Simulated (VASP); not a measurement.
# W7S16 (a cell with a defect) in VASP: notebook

One crystal, W7S16 (a cell with a defect), is run at these levels: PBEsol, LDA; tasks: relaxation of the atoms, single point.

Everything below comes from runs of VASP 6.6.1. Logs are shortened: lines on timing, memory, paths and dates and some standing lists are left out, and cuts for length are marked.

### Step 1. Starting point

The cell holds a defect, 23 atoms: a = 6.306 Å, b = 6.306 Å, c = 12.323 Å, α = 90.00°, β = 90.00°, γ = 120.00°.

### Step 2. Relaxation of the atoms, PBEsol, collinear spin, ferromagnetic start (atoms moved at random, drawn with an rms of 0.05 Å)

INCAR

```
SYSTEM = W7S16
ALGO     = Normal         ! electronic algorithm
EDIFF    = 1E-5           ! SCF threshold, eV
EDIFFG   = -0.03          ! ionic threshold
ENCUT    = 350            ! plane-wave cutoff, eV
GGA      = PS             ! functional
IBRION   = 2              ! ionic algorithm
ISIF     = 2              ! what is computed and relaxed
ISMEAR   = 0              ! smearing method
ISPIN    = 2              ! spin polarisation
ISYM     = 0            
LASPH    = .True.         ! aspherical terms in the spheres
LCHARG   = .False.        ! write CHGCAR
LMAXMIX  = 4              ! l up to which the mixer works
LORBIT   = 11             ! projections on sites
LREAL    = Auto         
LWAVE    = .False.        ! write WAVECAR
MAGMOM   = 0 0 0 0 0 0 0 0 0 0 0 0.17 0.17 0.17 0 0 0 0 0 0.17 0.17 0.17 0 ! initial moments
NELECT   = 193.0        
NELM     = 120            ! most SCF steps
NSW      = 60             ! ionic steps
NUPDOWN  = 1              ! fixed moment
PREC     = Accurate       ! precision mode
SIGMA    = 0.03           ! smearing width, eV
```

KPOINTS

```
k-points
0
Gamma
  3 3 2
  0 0 0
```

POSCAR

```
W7S16
1.0
    6.3064000000      0.0000000000      0.0000000000
   -3.1532000000      5.4615026064      0.0000000000
    0.0000000000      0.0000000000     12.3230000000
W S
7 16
Direct
    0.1639060000      0.8341390000      0.2478620000
    0.6671180000      0.3366510000      0.2550900000
    0.6791230000      0.8409100000      0.2521580000
    0.3322270000      0.1730680000      0.7526890000
    0.3440440000      0.6715840000      0.7503550000
    0.8274730000      0.1614240000      0.7511790000
    0.8381270000      0.6688860000      0.7451860000
    0.1690850000      0.3350220000      0.6223690000
    0.1604540000      0.8283650000      0.6219770000
    0.6600950000      0.3299980000      0.6236590000
    0.6708180000      0.8304150000      0.6264720000
    0.3390310000      0.1809840000      0.1223740000
    0.3354400000      0.6717210000      0.1223400000
    0.8303090000      0.1758130000      0.1219610000
    0.8305380000      0.6616940000      0.1244900000
    0.1658830000      0.3262580000      0.8789130000
    0.1661520000      0.8291450000      0.8742320000
    0.6675090000      0.3419460000      0.8779830000
    0.6702850000      0.8390180000      0.8780490000
    0.3270430000      0.1568760000      0.3773050000
    0.3276800000      0.6626330000      0.3714410000
    0.8291730000      0.1723270000      0.3793730000
    0.8295990000      0.6672130000      0.3771360000
```

Potentials or basis: VASP PAW PBE potentials, release 64 (W_sv, S).

Run with:

```console
> cat potpaw_PBE.64/W_sv/POTCAR potpaw_PBE.64/S/POTCAR > POTCAR
> mpirun -np 1 vasp_std > vasp.out
```

OUTCAR:

```text
SYSTEM = W7S16
   EDIFF = 1E-5
   EDIFFG = -0.03
   ENCUT = 350
   GGA = PS
   IBRION = 2
   ISIF = 2
   ISMEAR = 0
   ISPIN = 2
   ISYM = 0
   LASPH = .True.
   LORBIT = 11
   LREAL = Auto
   NELECT = 193.0
   NELM = 120
   NSW = 60
   NUPDOWN = 1
   PREC = Accurate

 ion  position               nearest neighbor table
   1  0.164  0.834  0.248-  15 2.37  20 2.38  21 2.38  13 2.39  23 2.42  12 2.45   3 3.08   2 3.14
                             2 3.17   3 3.23
   2  0.667  0.337  0.255-  23 2.35  22 2.35  20 2.39  15 2.40  14 2.41  12 2.43   1 3.14   3 3.14
                             3 3.17   1 3.17
   3  0.679  0.841  0.252-  23 2.35  15 2.40  22 2.40  21 2.42  14 2.44  13 2.47   1 3.08   2 3.14
                             2 3.17   1 3.23
   4  0.332  0.173  0.753-  16 2.34   8 2.39  10 2.40  18 2.40  17 2.40   9 2.48   5 3.11   6 3.15
                             7 3.15   7 3.16   6 3.16   5 3.20
   5  0.344  0.672  0.750-  11 2.35  19 2.38  17 2.39   8 2.42   9 2.44  16 2.46   6 3.07   4 3.11
                             7 3.13   7 3.18   4 3.20   6 3.24
   6  0.827  0.161  0.751-  19 2.35  11 2.37  10 2.42  16 2.43  18 2.43   8 2.45   5 3.07   7 3.14
                             4 3.15   4 3.16   7 3.17   5 3.24
   7  0.838  0.669  0.745-  11 2.32   9 2.32  10 2.38  17 2.40  18 2.42  19 2.47   5 3.13   6 3.14
                             4 3.15   4 3.16   6 3.17   5 3.18
   8  0.169  0.335  0.622-   4 2.39   5 2.42   6 2.45
   9  0.160  0.828  0.622-   7 2.32   5 2.44   4 2.48
  10  0.660  0.330  0.624-   7 2.38   4 2.40   6 2.42
  11  0.671  0.830  0.626-   7 2.32   5 2.35   6 2.37
  12  0.339  0.181  0.122-   2 2.43   1 2.45
  13  0.335  0.672  0.122-   1 2.39   3 2.47
  14  0.830  0.176  0.122-   2 2.41   3 2.44
  15  0.831  0.662  0.124-   1 2.37   2 2.40   3 2.40
  16  0.166  0.326  0.879-   4 2.34   6 2.43   5 2.46
  17  0.166  0.829  0.874-   5 2.39   7 2.40   4 2.40
  18  0.668  0.342  0.878-   4 2.40   7 2.42   6 2.43
  19  0.670  0.839  0.878-   6 2.35   5 2.38   7 2.47
  20  0.327  0.157  0.377-   1 2.38   2 2.39
  21  0.328  0.663  0.371-   1 2.38   3 2.42
  22  0.829  0.172  0.379-   2 2.35   3 2.40
  23  0.830  0.667  0.377-   3 2.35   2 2.35   1 2.42

IMPORTANT INFORMATION: All symmetrisations will be switched off!
NOSYMM: (Re-)initialisation of all symmetry stuff for point group C_1.

----------------------------------------------------------------------------------------

                                     Primitive cell

  volume of cell :     424.4339

  direct lattice vectors                    reciprocal lattice vectors
     6.306400000  0.000000000  0.000000000     0.158569073  0.091549897  0.000000000
    -3.153200000  5.461502606  0.000000000     0.000000000  0.183099794  0.000000000
     0.000000000  0.000000000 12.323000000     0.000000000  0.000000000  0.081149071

  length of vectors
[... 168 lines left out ...]
  Total      -14.1342997    -15.3666800    -13.9019502     -0.4159666     -0.4464546      0.8852547
  in kB      -53.3549567    -58.0070156    -52.4778706     -1.5702144     -1.6853023      3.3417097
  external PRESSURE =     -54.6132809 kB  Pullay stress =       0.0000000 kB
[... 152 lines left out ...]
  FREE ENERGIE OF THE ION-ELECTRON SYSTEM (eV)
  ---------------------------------------------------
  free  energy   TOTEN  =      -188.1420794905 eV

  energy  without entropy=     -188.1356964166  energy(sigma->0) =     -188.13888795

[... ionic steps 4 to 15 ...]

--------------------------------------- Ionic step       16  -------------------------------------------

 number of electron     193.0000017 magnetization       1.0000000

------------------------ aborting loop because EDIFF is reached ----------------------------------------
[... 109 lines left out ...]
--------------------------------------- Ionic step       18  -------------------------------------------

 number of electron     193.0000018 magnetization       1.0000000

 Free energy of the ion-electron system (eV)
  ---------------------------------------------------
  ext. energy  EPLUGINS =         0.00000000
  ---------------------------------------------------
  free energy    TOTEN  =      -188.26604610 eV

  energy without entropy =     -188.26403318  energy(sigma->0) =     -188.26503964

 E-fermi :   6.1639     XC(G=0): -10.8157

 val. band max:        6.3285265109   @ k =  -0.3333   0.3333   0.5000
 cond. band min:       6.2296358687   @ k =   0.3333   0.3333   0.0000
 fundamental gap:     -0.0988906422
 Fermi energy:         6.3942382601

 spin component 1

 k-point     1 :       0.0000    0.0000    0.0000
  band No.  band energies     occupation
      1     -68.3603      1.00000
      2     -68.3453      1.00000
      3     -68.3413      1.00000
      4     -67.7413      1.00000
      5     -67.7244      1.00000
      6     -67.7239      1.00000
[... 1099 lines left out ...]
    107       8.5709      0.00000
    108       8.5877      0.00000
 Fermi energy:         6.1638538987

 spin component 2

 k-point     1 :       0.0000    0.0000    0.0000
  band No.  band energies     occupation
      1     -68.3399      1.00000
      2     -68.3251      1.00000
      3     -68.3198      1.00000
      4     -67.7208      1.00000
      5     -67.7036      1.00000
      6     -67.7030      1.00000
[... 1099 lines left out ...]
    107       8.6024      0.00000
    108       8.6477      0.00000
 [bands above 108 left out]

------------------------ aborting loop because EDIFF is reached ----------------------------------------

  FORCE on cell =-STRESS in cart. coord.  units (eV):
  Direction    XX          YY          ZZ          XY          YZ          ZX
  --------------------------------------------------------------------------------------
  -------------------------------------------------------------------------------------
  Total      -11.9343012    -11.9227324    -11.9872325      0.0542000     -0.1302515      0.0535149
  in kB      -45.0502775    -45.0066070    -45.2500853      0.2045973     -0.4916806      0.2020110
  external PRESSURE =     -45.1023233 kB  Pullay stress =       0.0000000 kB
[... 38 lines left out ...]
  FREE ENERGIE OF THE ION-ELECTRON SYSTEM (eV)
  ---------------------------------------------------
  free  energy   TOTEN  =      -188.2660460978 eV

  energy  without entropy=     -188.2640331811  energy(sigma->0) =     -188.26503964

 reached required accuracy - stopping structural energy minimisation

 total charge

# of ion       s       p       d       tot
------------------------------------------
    1        2.349   6.347   3.330  12.026
    2        2.349   6.347   3.330  12.026
    3        2.349   6.347   3.331  12.027
    4        2.326   6.338   3.382  12.046
    5        2.326   6.338   3.383  12.047
    6        2.326   6.338   3.383  12.046
[... 15 lines left out ...]
   22        1.370   2.264   0.000   3.634
   23        1.359   2.305   0.000   3.664
--------------------------------------------------
tot         38.117  81.219  23.523 142.859

 magnetization (x)

# of ion       s       p       d       tot
------------------------------------------
    1        0.001   0.003   0.039   0.042
    2        0.000   0.003   0.041   0.044
    3        0.000   0.003   0.043   0.047
    4        0.001   0.001   0.045   0.047
    5        0.001   0.001   0.045   0.046
    6        0.001   0.001   0.045   0.047
[... 15 lines left out ...]
   22        0.002   0.059   0.000   0.061
   23        0.000   0.005   0.000   0.005
--------------------------------------------------
tot          0.016   0.368   0.298   0.682
```

CONTCAR:

```text
W7S16
   1.00000000000000
     6.3064000000000000    0.0000000000000000    0.0000000000000000
    -3.1532000000000000    5.4615026063999998    0.0000000000000000
     0.0000000000000000    0.0000000000000000   12.3230000000000004
  W               S
     7    16
Direct
     0.1784847115738082    0.8416737379415432    0.2502457161362994
     0.6600098367571672    0.3234720206063383    0.2493940743436946
     0.6603583500558956    0.8421265323248119    0.2510414894366313
     0.3338106797665763    0.1670102202257074    0.7502530962917999
     0.3337262463359387    0.6669467979246673    0.7502761375544034
     0.8337342674213045    0.1668899251568345    0.7502508597076526
[... 15 lines left out ...]
     0.8258551725348896    0.1702458480883587    0.3774639427779446
     0.8327035876655161    0.6679060439524738    0.3739045201873500

  0.00000000E+00  0.00000000E+00  0.00000000E+00
  0.00000000E+00  0.00000000E+00  0.00000000E+00
  0.00000000E+00  0.00000000E+00  0.00000000E+00
  0.00000000E+00  0.00000000E+00  0.00000000E+00
  0.00000000E+00  0.00000000E+00  0.00000000E+00
  0.00000000E+00  0.00000000E+00  0.00000000E+00
[... 15 lines left out ...]
  0.00000000E+00  0.00000000E+00  0.00000000E+00
  0.00000000E+00  0.00000000E+00  0.00000000E+00
```

It took 1.6 h on 1 thread of Intel Xeon Platinum 8488C (Sapphire Rapids), shared host; peak memory 0.67 GiB.

What came out:

* Free energy: -188.2660 eV
* Energy gained by relaxing: 27.3 meV/atom
* Ionic steps: 18
* Largest force after relaxing: 0.024 eV/Å
* Net moment: 1.00 μB per cell
* Site moments: W +0.04, +0.05; S +0.01, +0.00, +0.05, +0.06 μB
* Valence electrons inside the program's atomic spheres: W 12.03, 12.05; S 3.68, 3.63, 3.66

Forces on the atoms (eV/Å):
```
W    0.002 -0.001  0.001
W    0.004  0.005 -0.013
W   -0.013 -0.005 -0.010
W   -0.006 -0.002 -0.023
W   -0.007 -0.006 -0.011
W    0.003  0.006 -0.014
W    0.008 -0.006  0.006
S    0.003  0.002  0.016
S    0.001  0.007 -0.003
S   -0.009  0.001  0.007
S    0.000  0.003  0.001
S   -0.003 -0.005  0.009
S    0.000  0.004 -0.006
S    0.002  0.014  0.011
S    0.005 -0.004  0.022
S   -0.004 -0.002  0.003
S   -0.003 -0.006 -0.003
S   -0.001  0.009  0.005
S    0.003  0.002  0.012
S    0.009  0.013  0.005
S    0.000 -0.011 -0.005
S   -0.003 -0.015  0.006
S    0.011 -0.005 -0.015
```

The path:
```tsv
step	energy change (eV)	largest force (eV/Å)	pressure (GPa)
1	0.0000	2.3548	-5.46
2	-0.4285	1.5593	-4.89
3	-0.5032	0.6776	-5.30
4	-0.5779	0.3705	-4.66
5	-0.5801	0.4867	-4.52
6	-0.6054	0.2665	-4.30
7	-0.6058	0.2326	-4.33
8	-0.6171	0.1199	-4.46
9	-0.6176	0.1580	-4.49
10	-0.6233	0.0868	-4.58
11	-0.6235	0.1055	-4.60
12	-0.6254	0.0586	-4.52
13	-0.6257	0.0583	-4.50
14	-0.6264	0.0534	-4.46
15	-0.6264	0.0582	-4.46
16	-0.6269	0.0337	-4.49
17	-0.6269	0.0347	-4.49
18	-0.6271	0.0238	-4.51
```

Final structure:
```xyz
23
Lattice="6.3064 0.0000 0.0000 -3.1532 5.4615 0.0000 0.0000 0.0000 12.3230" Properties=species:S:1:pos:R:3 pbc="T T T"
W    -1.5284    4.5968    3.0838
W     3.1423    1.7666    3.0733
W     1.5091    4.5993    3.0936
W     1.5785    0.9121    9.2454
W     0.0016    3.6425    9.2457
W     4.7316    0.9115    9.2453
W     3.1544    3.6426    9.2446
S     0.0015    1.8218    7.6809
S    -1.5750    4.5517    7.6814
S     3.1557    1.8224    7.6811
S     1.5779    4.5522    7.6803
S     1.5734    0.9658    1.5477
S    -0.0454    3.7294    1.4953
S     4.7106    0.8861    1.5230
S     3.1395    3.6614    1.5590
S     0.0018    1.8222   10.8087
S    -1.5761    4.5537   10.8092
S     3.1552    1.8220   10.8095
S     1.5786    4.5523   10.8082
S     1.6007    0.8556    4.6634
S     0.0274    3.6327    4.6134
S     4.6714    0.9298    4.6515
S     3.1453    3.6478    4.6076
```

Caveat: the k mesh is coarse (spacing up to 0.38 Å⁻¹), so the values aren't converged; the cell is charged against a uniform background, so pressure and absolute levels hang on convention; the PAW data sets were made with another functional, which shifts forces and pressure a little; the total moment is fixed, so each spin has its own Fermi level. Spin-orbit coupling is left out, which matters for the levels of W.

### Step 3. Single point, PBEsol, collinear spin, ferromagnetic start

INCAR

```
ALGO = Normal
EDIFF = 1E-5
ENCUT = 350
GGA = PS
ISIF = 2
ISMEAR = 0
ISPIN = 2
ISYM = 0
LASPH = True
LCHARG = False
LMAXMIX = 4
LORBIT = 11
LREAL = Auto
LWAVE = False
MAGMOM = 0 0 0 0 0 0 0 0 0 0 0 0.17 0.17 0.17 0 0 0 0 0 0.17 0.17 0.17 0
NBANDS = 118
NELECT = 193.0
NELM = 120
PREC = Accurate
SIGMA = 0.03
```

KPOINTS

```
k-points
0
Gamma
  3 3 2
```

POSCAR

```
W7S16                                   
1.0
    6.3064000000      0.0000000000      0.0000000000
   -3.1532000000      5.4615026064      0.0000000000
    0.0000000000      0.0000000000     12.3230000000
  W               S             
     7    16
Direct
     0.1784847115738082    0.8416737379415432    0.2502457161362994
     0.6600098367571672    0.3234720206063383    0.2493940743436946
     0.6603583500558956    0.8421265323248119    0.2510414894366313
     0.3338106797665763    0.1670102202257074    0.7502530962917999
     0.3337262463359387    0.6669467979246673    0.7502761375544034
     0.8337342674213045    0.1668899251568345    0.7502508597076526
     0.8336668548858484    0.6669556430630894    0.7501907523023292
     0.1670268830559422    0.3335673815046148    0.6233005289569868
     0.1669543026081813    0.8334163288582837    0.6233362032842434
     0.6672382448472586    0.3336737959500959    0.6233160033486409
     0.6669619914318322    0.8335058869773834    0.6232457321268586
     0.3379054416203273    0.1768393567516023    0.1255927256401022
     0.3342341112227949    0.6828586489248938    0.1213428739735121
     0.8280732664381035    0.1622380970768061    0.1235876401364251
     0.8330207828489165    0.6703935629182106    0.1265137374667379
     0.1671165954266301    0.3336468879492911    0.8771166259446366
     0.1669744778899360    0.8337764476547367    0.8771572765973098
     0.6671157983810549    0.3336114528924812    0.8771828701150629
     0.6670732732222253    0.8335272064341869    0.8770721477477051
     0.3321517587670947    0.1566643322092710    0.3784344658227413
     0.3369153652427476    0.6651438446143224    0.3743735801009250
     0.8258551725348896    0.1702458480883587    0.3774639427779446
     0.8327035876655161    0.6679060439524738    0.3739045201873500
```

Potentials or basis: VASP PAW PBE potentials, release 64 (W_sv, S).

Run with:

```console
> cat potpaw_PBE.64/W_sv/POTCAR potpaw_PBE.64/S/POTCAR > POTCAR
> mpirun -np 1 vasp_std > vasp.out
```

It took 14 min on 1 thread of Intel Xeon Platinum 8488C (Sapphire Rapids), shared host; peak memory 0.64 GiB.

Results (log left out):

```yaml
Free_energy: -188.2879 eV
Largest_force: 0.226 eV/Å
Band_gap_on_the_k_mesh: none (metal or under the smearing width)
Net_moment: 0.14 μB per cell
Valence_electrons_inside_the_program's_atomic_spheres: W 12.03, 12.05; S 3.68, 3.63, 3.66, 3.69
```

Forces on the atoms (eV/Å):
```
W    0.092  0.089  0.022
W   -0.142  0.045 -0.170
W   -0.018 -0.133  0.132
W   -0.007  0.000 -0.019
W   -0.005 -0.010 -0.015
W    0.017  0.014 -0.013
W    0.011 -0.005  0.007
S    0.000  0.001  0.049
S   -0.003  0.010  0.022
S   -0.016  0.008  0.039
S    0.003 -0.002  0.027
S   -0.023  0.082  0.028
S   -0.044  0.141 -0.035
S   -0.021  0.052  0.004
S    0.022 -0.019  0.002
S   -0.007 -0.003 -0.032
S   -0.003 -0.009 -0.029
S   -0.006  0.013 -0.020
S    0.006 -0.008 -0.020
S    0.093 -0.102  0.041
S    0.051 -0.102 -0.025
S   -0.014 -0.072 -0.001
S    0.016  0.008  0.005
```

Levels at points of the mesh, in eV from the Fermi level:
Spin up:
```csv
k point,band 95,band 96,band 97,band 98,band 99,band 100
"(0.00, 0.00, 0.00)",-0.59,-0.56,0.01,0.34,0.39,1.12
"(0.00, 0.00, 0.50)",-0.59,-0.57,0.33,0.34,0.39,1.09
```
Spin down:
```csv
k point,band 93,band 94,band 95,band 96,band 97,band 98,band 99,band 100
"(0.00, 0.00, 0.00)",-0.95,-0.85,-0.58,-0.54,0.02,0.37,0.41,1.14
"(0.00, 0.00, 0.50)",-0.95,-0.82,-0.58,-0.55,0.33,0.37,0.41,1.11
```

Caveat: the k mesh is coarse (spacing up to 0.38 Å⁻¹), so the values aren't converged; the cell is charged against a uniform background, so pressure and absolute levels hang on convention; the PAW data sets were made with another functional, which shifts forces and pressure a little. Spin-orbit coupling is left out, which matters for the levels of W.

(Part 1 of 2 ends here.)
